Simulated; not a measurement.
## SrHg: all-electron results

```
Sr Hg
1.0
     3.95500    0.00000    0.00000
     0.00000    3.95500    0.00000
     0.00000    0.00000    3.95500
Sr Hg
1 1
Direct
  0.50000 0.50000 0.50000
  0.00000 0.00000 0.00000
```

Atoms are numbered in the order listed.

The conventional cell has a = 3.955 Å, b = 3.955 Å, c = 3.955 Å, α = 90.00°, β = 90.00°, γ = 90.00°. Around Sr (atom 1) lie 8 Hg at 3.43 Å. Hg (atom 2) is surrounded by 8 Sr at 3.43 Å.

The cell is COD entry 1523313, as deposited and not checked against the literature; nothing was relaxed.

No spin–orbit coupling, which matters for the heavy atoms here.

All numbers are computed: DFT, PBEsol, all-electron LAPW, scalar-relativistic; DFT, PBEsol, PAW with the program's default frozen-core files, scalar-relativistic.

For LAPW: a Γ-centred 8×8×8 k mesh, Fermi–Dirac smearing of 0.08 eV, basis error target 1 meV/atom, no spin polarisation. PAW takes a cutoff of 420 eV at this cell (files made with PBE, cores remade for this functional). The runs share mesh, smearing and spin set-up. Values come from LAPW unless marked.

```json
{
 "Pressure at this cell": "-0.93 GPa",
 "Band gap": "none: bands cross the Fermi level, a metal",
 "Density of states at the Fermi level (0.2 eV bin)": "1.23 states/eV per cell",
 "Löwdin charges (with 1.07 e of the cell spilling out of the atomic basis, so their sizes and signs hang on that basis)": "Sr1 0.78, Hg2 0.29 e",
 "Bader charges (from the PAW run)": "Sr1 +1.22, Hg2 -1.22 e",
 "Volume per atom": "208.7 bohr³"
}
```

Run times: of two timed runs behind this (inputs of 2 atoms), the shorter took 13 s of wall time and the longer 27 s, on one thread of Arm Neoverse V2. Launch command: `dft run input.yaml --threads 1 --pin off --max-ram 3072MiB --backend cpu --events-out ev --progress --plain --runs-dir out`. The hosts were shared with other jobs. The program was a development build.
